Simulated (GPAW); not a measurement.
Runs of GPAW 26.7.0 on Os. It takes space group P6_3/mmc (No. 194, hexagonal). Conventional cell: a = 2.734 Å, b = 2.734 Å, c = 4.320 Å, α = 90.00°, β = 90.00°, γ = 120.00°. Os (site symmetry -6m2) is surrounded by 12 Os at 2.68 to 2.73 Å. 

| task | level | potentials or basis | spin | cell | k mesh | cutoff (eV) | maxiter | optimizer | fmax | max steps | target pressure | gap on the mesh (eV) | pressure (GPa) | V0 of scaled cells (Å³/atom) | relaxed volume (Å³/atom) | B0 (GPa) |
| --- | --- | --- | --- | --- | --- | --- | --- | --- | --- | --- | --- | --- | --- | --- | --- | --- |
| equation of state | vdW-DF-cx | GPAW PAW data sets (gpaw-data 1.2.1), pw | off | as given | 8 × 8 × 5 | 600 | 150 | - | - | - | - | - | - | (a) | - | 406 |
| relaxation of cell and atoms | PW91+D4 | PAW data sets generated in the run's folder for this functional, pw | off | relaxed | 8 × 8 × 5 | 600 | 150 | BFGS | 0.02 eV/Å | 60 | - | none | 0.2 | - | (b) | - |
| equation of state | BEEF-vdW | GPAW PAW data sets (gpaw-data 1.2.1), pw | off | as given | 8 × 8 × 5 | 600 | 150 | - | - | - | - | - | - | 14.45 | - | (c) |
| relaxation of cell and atoms | BP86+D4 | PAW data sets generated in the run's folder for this functional, pw | off | relaxed to -2 GPa | 8 × 8 × 5 | 600 | 150 | LBFGS | 0.02 eV/Å | 60 | -2 GPa | none | -2.0 | - | - | - |
| relaxation of cell and atoms | BLYP+D3 | PAW data sets generated in the run's folder for this functional, pw | off | relaxed | 8 × 8 × 5 | 600 | 150 | LBFGS | 0.01 eV/Å | 40 | - | none | 0.0 | - | 14.07 | - |
| equation of state | LDA | JTH PAW 2.0, LDA, pw | off | as given | 8 × 8 × 5 | 600 | 150 | - | - | - | - | - | - | 13.65 | - | 460 |
| band structure | TASK | GPAW PAW data sets (gpaw-data 1.2.1), pw | SOC, no magnetisation | as given | 8 × 8 × 5 | 600 | 150 | - | - | - | - | - | -0.8 | - | - | - |
| single point | LDA | the program's PAW data sets (release 1.2.1) made for this functional, pw | off | as given | 9 × 9 × 5 | 500 | 80 | - | - | - | - | none | -13.2 | - | - | - |

Alike in all rows: smearing fermi-dirac 0.05 eV.

Q: Fill in the values left out.

A: (a) 14.15; (b) 14.00; (c) 372.

Caveats: the cell was scaled at fixed shape and fractional positions, which overstates the stiffness of a crystal with free parameters, most of all of layers and chains (some runs); the PAW data sets were made with another functional, which shifts forces and pressure a little (some runs); the real-space grid changes only in steps as the cell moves (some runs); pairwise dispersion overbinds metals, which lowers pressure and volume (some runs); the program truncates these outside data sets (some runs); spin-orbit coupling was added after a scalar SCF, so levels and gaps hold it while energy, forces, pressure and moments don't (some runs); this program's spin-orbit splittings come out too wide for heavy elements (some runs).

A k mesh can miss the band edges, and rows without SOC leave out spin-orbit coupling on Os.

A gap of «none» marks a metal or a gap under the smearing width.

Runs at the PBE level aren't shown here.

Run times: 8 timed runs behind this (inputs of 2 atoms) took 20 s to 1.7 min of wall time each (median 50 s), on one thread of Arm Neoverse V1 or Arm Neoverse V2. For example: LDA single point, 20 s; PW91+D4 cell relaxation, 27 s; BP86+D4 cell relaxation, 38 s; LDA equation of state, 62 s; vdW-DF-cx equation of state, 98 s; BEEF-vdW equation of state, 1.7 min. The times give a sense of scale, and aren't a controlled comparison. The hosts were shared with other jobs.
